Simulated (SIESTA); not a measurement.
HfS2 under changes of volume

One of the cells (23.157 Å³/atom); the others are scaled copies at fixed shape and fractional positions:

```
CELL_PARAMETERS angstrom
3.63966 0.00000 0.00000
-1.81983 3.15204 0.00000
0.00000 0.00000 6.05556
ATOMIC_POSITIONS crystal
Hf 0.00000 0.00000 0.00000
S 0.33333 0.66667 0.23605
S 0.66667 0.33333 0.76395
```

The cell is a database's computed one.

| Property | Result |
| --- | --- |
| Program | SIESTA 5.4.2 |
| Functional | vdW-DF-cx |
| Potentials or basis | PseudoDojo 0.4 standard (PBE files) |
| Basis | DZP (energy shift 0.003 Ry; two zetas on semicore shells) |
| Grid cutoff | 800 Ry |
| Energy shift | 0.003 Ry |
| k mesh | 8 × 8 × 5 |
| Occupations | fermi-dirac, width 0.05 eV |
| Spin | no spin polarisation |

```tsv
volume (Å³/atom)	energy over the lowest point (meV/atom)	pressure (GPa)	gap on the mesh (eV)	largest force (eV/Å)
21.768	?	?	?	?
22.231	10.69	4.1	0.98	0.924
22.694	2.27	1.8	1.01	0.633
23.157	0.00	-0.2	1.03	0.363
23.620	3.26	-2.0	1.05	0.112
24.084	11.53	-3.7	1.07	0.121
24.547	24.28	-5.1	1.09	0.337
```

Question: What does the run at 21.768 Å³/atom give?

Answer: Energy over the lowest point 25.95 meV/atom; pressure 6.6 GPa; gap on the mesh 0.94 eV; largest force 1.236 eV/Å.

Worked out: A Birch-Murnaghan fit of order 3 (a polynomial in V^(-2/3)) to the other rows has its minimum at 23.11 Å³/atom with B0 = V·E''(V) = 97 GPa and B' = 4.2 at fixed shape and positions, which overstates the stiffness. It gives 25.94 meV/atom at 21.768 Å³/atom, against the run's 25.95, and -dE/dV = 6.5 GPa, against 6.6. A straight line through the other rows of the gap, of slope 1.08 eV per unit of ln V, extrapolates to 0.96 eV, against the run's 0.94.

Energies are extrapolated to zero smearing.

Caveats: short orbitals over semicore shells can move pressures by several GPa; the potentials were made for another functional, which shifts forces and pressure; spin-orbit coupling is left out, which moves the levels of the heavy elements; an odd mesh through Γ misses points on the zone boundary, where band edges often lie; the basis of atomic orbitals isn't converged, which shifts pressures, moduli and gaps.

Timing: 7 timed runs behind this (vdW-DF-cx single point; inputs of 3 atoms) took 59 to 68 s of wall time each (median 62 s), on one thread of Intel Xeon 6975P-C (Granite Rapids). Launch command of the longest: `siesta < HfS2.fdf > HfS2.out 2>&1`. The hosts were shared, so the times are rough.
